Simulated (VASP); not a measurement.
# MnN (F-43m) in VASP: reference runs

Reference runs on MnN: the cell as given and a disturbed copy.

Everything below comes from runs of VASP 6.6.1. Logs are shortened: lines on timing, memory, paths and dates and some standing lists are left out, and cuts for length are marked.

## 1. The crystal as given

It takes space group F-43m (No. 216, cubic). Conventional cell: a = 4.231 Å, b = 4.231 Å, c = 4.231 Å, α = 90.00°, β = 90.00°, γ = 90.00°. Mn (site symmetry -43m) is surrounded by 4 N at 1.83 Å. N (site symmetry -43m) is surrounded by 4 Mn at 1.83 Å.

Measurements of this composition are mostly on another form, of space group No. 139.

## 2. Single point, PBE, collinear spin, ferromagnetic start

Contents of INCAR:

```
SYSTEM = MnN
PREC     = Accurate       ! precision mode
ENCUT    = 520            ! plane-wave cutoff, eV
EDIFF    = 1E-7           ! SCF threshold, eV
ISMEAR   = -1             ! smearing method
SIGMA    = 0.05           ! smearing width, eV
LREAL    = .FALSE.        ! projectors in reciprocal space
LASPH    = .TRUE.         ! aspherical terms in the spheres
NELM     = 120            ! most SCF steps
ALGO     = Normal         ! electronic algorithm
ISIF     = 2              ! what is computed and relaxed
LWAVE    = .FALSE.        ! write WAVECAR
LCHARG   = .FALSE.        ! write CHGCAR
ISPIN    = 2              ! spin polarisation
MAGMOM   = 4 0            ! initial moments
LORBIT   = 11             ! projections on sites
LMAXMIX  = 4              ! l up to which the mixer works
GGA      = PE             ! functional
NBANDS   = 20             ! bands
```

Contents of KPOINTS:

```
Automatic mesh
0
G
  11 11 11
  0 0 0
```

Contents of POSCAR:

```
MnN
1.0
    0.0000000000      2.1154690100      2.1154690100
    2.1154690100      0.0000000000      2.1154690100
    2.1154690100      2.1154690100      0.0000000000
Mn N
1 1
Direct
    0.0000000000      0.0000000000      0.0000000000
    0.7500000000      0.7500000000      0.7500000000
```

Potentials or basis: VASP PAW PBE potentials, release 64 (Mn_pv, N).

Launch:

```sh
$ cat potpaw_PBE.64/Mn_pv/POTCAR potpaw_PBE.64/N/POTCAR > POTCAR
$ mpirun -np 1 vasp_std > vasp.out
```

OUTCAR:

```text
SYSTEM = MnN
   PREC = Accurate
   ENCUT = 520
   EDIFF = 1E-7
   ISMEAR = -1
   LREAL = .FALSE.
   LASPH = .TRUE.
   NELM = 120
   ISIF = 2
   ISPIN = 2
   LORBIT = 11
   GGA = PE

 ion  position               nearest neighbor table
   1  0.000  0.000  0.000-   2 1.83   2 1.83   2 1.83   2 1.83
   2  0.750  0.750  0.750-   1 1.83   1 1.83   1 1.83   1 1.83

  LATTYP: Found a face centered cubic cell.
 ALAT       =     4.2309380200

  Lattice vectors:

 A1 = (   0.0000000000,   2.1154690100,   2.1154690100)
 A2 = (   2.1154690100,   0.0000000000,   2.1154690100)
 A3 = (   2.1154690100,   2.1154690100,   0.0000000000)

Analysis of symmetry for initial positions (statically):
=====================================================================
 Subroutine PRICEL returns:
 Original cell was already a primitive cell.

 Routine SETGRP: Setting up the symmetry group for a
 face centered cubic supercell.

 Subroutine GETGRP returns: Found 24 space group operations
 (whereof 24 operations were pure point group operations)
 out of a pool of 48 trial point group operations.

The static configuration has the point symmetry T_d .

Analysis of symmetry for dynamics (positions and initial velocities):
=====================================================================
 Subroutine PRICEL returns:
 Original cell was already a primitive cell.

 Routine SETGRP: Setting up the symmetry group for a
 face centered cubic supercell.

 Subroutine GETGRP returns: Found 24 space group operations
 (whereof 24 operations were pure point group operations)
 out of a pool of 48 trial point group operations.

The dynamic configuration has the point symmetry T_d .

Analysis of structural, dynamic, and magnetic symmetry:
=====================================================================
 Subroutine PRICEL returns:
 Original cell was already a primitive cell.

 Routine SETGRP: Setting up the symmetry group for a
 face centered cubic supercell.

 Subroutine GETGRP returns: Found 24 space group operations
 (whereof 24 operations were pure point group operations)
 out of a pool of 48 trial point group operations.

The overall configuration has the point symmetry T_d .

 Subroutine INISYM returns: Found 24 space group operations
 (whereof 24 operations are pure point group operations),
 and found     1 'primitive' translations

----------------------------------------------------------------------------------------

                                     Primitive cell

  volume of cell :      18.9343

  direct lattice vectors                    reciprocal lattice vectors
     0.000000000  2.115469010  2.115469010    -0.236354207  0.236354207  0.236354207
     2.115469010  0.000000000  2.115469010     0.236354207 -0.236354207  0.236354207
     2.115469010  2.115469010  0.000000000     0.236354207  0.236354207 -0.236354207

  length of vectors
     2.991724965  2.991724965  2.991724965     0.409377495  0.409377495  0.409377495

  position of ions in fractional coordinates (direct lattice)
     0.000000000  0.000000000  0.000000000
     0.750000000  0.750000000  0.750000000

  ion indices of the primitive-cell ions
   primitive index   ion index
                 1           1
                 2           2

----------------------------------------------------------------------------------------

 KPOINTS: Automatic mesh

Automatic generation of k-mesh.
 Grid dimensions read from file:
 generate k-points for:   11   11   11

 Generating k-lattice:

  Cartesian coordinates                     Fractional coordinates (reciprocal lattice)
    -0.021486746  0.021486746  0.021486746     0.090909091  0.000000000  0.000000000
     0.021486746 -0.021486746  0.021486746     0.000000000  0.090909091  0.000000000
     0.021486746  0.021486746 -0.021486746     0.000000000  0.000000000  0.090909091

  Length of vectors
     0.037216136  0.037216136  0.037216136

  Shift w.r.t. Gamma in fractional coordinates (k-lattice)
     0.000000000  0.000000000  0.000000000

 Subroutine IBZKPT returns following result:
 ===========================================

 Found     56 irreducible k-points:

 Following reciprocal coordinates:
            Coordinates               Weight
  0.000000  0.000000  0.000000      1.000000
  0.090909  0.000000  0.000000      8.000000
  0.181818  0.000000  0.000000      8.000000
  0.272727  0.000000  0.000000      8.000000
  0.363636  0.000000  0.000000      8.000000
  0.454545  0.000000  0.000000      8.000000
[... 42 lines left out ...]
 -0.363636  0.363636  0.090909     48.000000
 -0.272727  0.363636  0.090909     24.000000
 [... further k-points ...]
   k-points           NKPTS =     56   k-points in BZ     NKDIM =     56   number of bands    NBANDS=     20
   number of dos      NEDOS =    301   number of ions     NIONS =      2
   total plane-waves  NPLWV =  13824
   dimension x,y,z NGX =    24 NGY =   24 NGZ =   24
   dimension x,y,z NGXF=    48 NGYF=   48 NGZF=   48
   ions per type =               1   1
   NGX,Y,Z   is equivalent  to a cutoff of  13.34, 13.34, 13.34 a.u.
   NGXF,Y,Z  is equivalent  to a cutoff of  26.67, 26.67, 26.67 a.u.
 SYSTEM =  MnN
   PREC   = accura    normal or accurate (medium, high low for compatibility)
   ISTART =      0    job   : 0-new  1-cont  2-samecut
   ICHARG =      2    charge: 1-file 2-atom 10-const
   ISPIN  =      2    spin polarized calculation?
   LNONCOLLINEAR =      F non collinear calculations
   LSORBIT =      F    spin-orbit coupling
   LASPH  =      T    aspherical Exc in radial PAW
   ENCUT  =  520.0 eV  38.22 Ry    6.18 a.u.   5.56  5.56  5.56*2*pi/ulx,y,z
   NELM   =    120;   NELMIN=  2; NELMDL= -5     # of ELM steps
   EDIFF  = 0.1E-06   stopping-criterion for ELM
   LREAL  =      F    real-space projection
   EDIFFG = 0.1E-05   stopping-criterion for IOM
   NSW    =      0    number of steps for IOM
   IBRION =     -1    ionic relax: 0-MD 1-quasi-New 2-CG
   NFREE  =      0    steps in history (QN), initial steepest desc. (CG)
   ISIF   =      2    stress and relaxation
   ISYM   =      2    0-nonsym 1-usesym 2-fastsym
   POTIM  = 0.5000    time-step for ionic-motion
   TEBEG  =    0.0;   TEEND  =   0.0 temperature during run
   PSTRESS=    0.0 pullay stress
   NELECT =      18.0000    total number of electrons
   NUPDOWN=      -1.0000    fix difference up-down
   EMIN   =  10.00;   EMAX   =-10.00  energy-range for DOS
   EFERMI =   0.00;   METHOD = LEGACY
   ISMEAR =    -1;   SIGMA  =   0.05  broadening in eV -4-tet -1-fermi 0-gaus
   EFERMI_NEDOS =   21; number of points for ismear=-14 and -15
   IALGO  =     38    algorithm
   IMIX   =      4    mixing-type and parameters
     AMIX     =   0.40;   BMIX     =  1.00
     AMIX_MAG =   1.60;   BMIX_MAG =  1.00
  volume/ion in A,a.u.               =       9.47        63.89
  Fermi-wavevector in a.u.,A,eV,Ry     =   1.609715  3.041920 35.255178  2.591182
  Thomas-Fermi vector in A             =   2.705381
   LORBIT       =     11    0 simple, 1 ext, 2 COOP (PROOUT), +10 PAW based schemes
   GGA     = PE    functional components
   LHFCALC =     F    Hartree Fock is set to
   AEXX    =    0.0000 exact exchange contribution
   IVDW    =     0    specifies the selected vdW correction
   LEPSILON=     F    determine dielectric tensor
   LRPA    =     F    only Hartree local field effects (RPA)
 spin polarized calculation
  energy-cutoff  :      520.00
  volume of cell :       18.93
 maximum number of plane-waves:       532
   NGX = 11   NGY = 11   NGZ = 11

 number of electron      17.9999987 magnetization       0.9142040

 Free energy of the ion-electron system (eV)
  ---------------------------------------------------
  ext. energy  EPLUGINS =         0.00000000
  ---------------------------------------------------
  free energy    TOTEN  =       -17.92846615 eV

  energy without entropy =      -17.90916413  energy(sigma->0) =      -17.91881514

 E-fermi :   8.6256     XC(G=0): -12.7426

 val. band max:        8.6157036841   @ k =  -0.4545   0.1818   0.0000
 cond. band min:       8.6300868051   @ k =  -0.4545   0.0909   0.0000
 fundamental gap:      0.0143831210
 Fermi energy:         8.6255819966

 spin component 1

 k-point     1 :       0.0000    0.0000    0.0000
  band No.  band energies     occupation
      1     -40.2966      1.00000
      2     -40.2966      1.00000
      3     -40.2966      1.00000
      4      -8.6218      1.00000
      5       2.5644      1.00000
      6       2.5644      1.00000
[... 12 lines left out ...]
     19      31.4823      0.00000
     20      31.4823      0.00000
[... 875 lines left out ...]
 k-point    40 :      -0.4545    0.1818    0.0909
  band No.  band energies     occupation
      1     -40.4304      1.00000
      2     -40.3396      1.00000
      3     -40.3240      1.00000
      4      -6.9476      1.00000
      5       1.8134      1.00000
      6       2.9140      1.00000
[... 12 lines left out ...]
     19      34.9841      0.00000
     20      36.8342      0.00000

 [... further k-points ...]

 spin component 2

 k-point     1 :       0.0000    0.0000    0.0000
  band No.  band energies     occupation
      1     -39.3017      1.00000
      2     -39.3017      1.00000
      3     -39.3017      1.00000
      4      -8.6163      1.00000
      5       2.8018      1.00000
      6       2.8018      1.00000
[... 12 lines left out ...]
     19      31.6454      0.00000
     20      31.6454      0.00000
[... 875 lines left out ...]
 k-point    40 :      -0.4545    0.1818    0.0909
  band No.  band energies     occupation
      1     -39.4438      1.00000
      2     -39.3472      1.00000
      3     -39.3307      1.00000
      4      -6.9473      1.00000
      5       1.9142      1.00000
      6       3.1606      1.00000
[... 12 lines left out ...]
     19      35.2980      0.00000
     20      36.9460      0.00000

 [... further k-points ...]

------------------------ aborting loop because EDIFF is reached ----------------------------------------

  FORCE on cell =-STRESS in cart. coord.  units (eV):
  Direction    XX          YY          ZZ          XY          YZ          ZX
  --------------------------------------------------------------------------------------
  -------------------------------------------------------------------------------------
  Total        1.0439889      1.0439889      1.0439889      0.0000000      0.0000000     -0.0000000
  in kB       88.3398113     88.3398113     88.3398113      0.0000000      0.0000000     -0.0000000
  external PRESSURE =      88.3398113 kB  Pullay stress =       0.0000000 kB

 VOLUME and BASIS-vectors are now :
 -----------------------------------------------------------------------------
  energy-cutoff  :      520.00
  volume of cell :       18.93
      direct lattice vectors                 reciprocal lattice vectors
     0.000000000  2.115469010  2.115469010    -0.236354207  0.236354207  0.236354207
     2.115469010  0.000000000  2.115469010     0.236354207 -0.236354207  0.236354207
     2.115469010  2.115469010  0.000000000     0.236354207  0.236354207 -0.236354207

 POSITION                                       TOTAL-FORCE (eV/Angst)
 -----------------------------------------------------------------------------------
      0.00000      0.00000      0.00000         0.000000      0.000000      0.000000
      3.17320      3.17320      3.17320        -0.000000     -0.000000     -0.000000
 -----------------------------------------------------------------------------------
    total drift:                                0.000000      0.000000      0.000000

  FREE ENERGIE OF THE ION-ELECTRON SYSTEM (eV)
  ---------------------------------------------------
  free  energy   TOTEN  =       -17.9284661506 eV

  energy  without entropy=      -17.9091641287  energy(sigma->0) =      -17.91881514

 total charge

# of ion       s       p       d       tot
------------------------------------------
    1        0.389   6.433   5.324  12.147
    2        1.269   2.499   0.000   3.769
--------------------------------------------------
tot          1.658   8.933   5.324  15.915

 magnetization (x)

# of ion       s       p       d       tot
------------------------------------------
    1        0.015   0.005   0.923   0.942
    2       -0.002  -0.033   0.000  -0.035
--------------------------------------------------
tot          0.013  -0.028   0.923   0.907
```

Wall time 32 s (1 thread of Intel Xeon 6975P-C (Granite Rapids), shared host); peak memory 0.15 GiB.

What came out:

| Quantity | Value |
| --- | --- |
| Free energy | -17.9285 eV |
| Pressure | 8.8 GPa |
| Band gap on the k mesh | none (metal or under the smearing width) |
| Net moment | 0.91 μB per cell |
| Site moments | Mn +0.94; N -0.04 μB |
| Valence electrons inside the program's atomic spheres | Mn 12.15; N 3.77 |

Levels at points of the mesh, in eV from the Fermi level:
Spin up:
| k point | band 5 | band 6 | band 7 | band 8 | band 9 | band 10 | band 11 | band 12 | band 13 | band 14 |
| --- | --- | --- | --- | --- | --- | --- | --- | --- | --- | --- |
| (0.00, 0.00, 0.00) | -6.06 | -6.06 | -6.06 | -1.43 | -1.43 | 3.51 | 4.30 | 4.30 | 4.30 | 16.22 |
Spin down:
| k point | band 5 | band 6 | band 7 | band 8 | band 9 | band 10 | band 11 | band 12 | band 13 | band 14 |
| --- | --- | --- | --- | --- | --- | --- | --- | --- | --- | --- |
| (0.00, 0.00, 0.00) | -5.82 | -5.82 | -5.82 | -0.22 | -0.22 | 3.56 | 4.69 | 4.69 | 4.69 | 16.49 |

Caveat: the moment fell far below its start of 4 μB, so a state of higher moment may lie lower in energy; a cell with one magnetic atom can't hold antiferromagnetic order, which such compounds often take. With open d or f shells a metallic result of PBE can be an artefact of self-interaction; +U or a hybrid may open a gap.

[end of part 1 of 2]
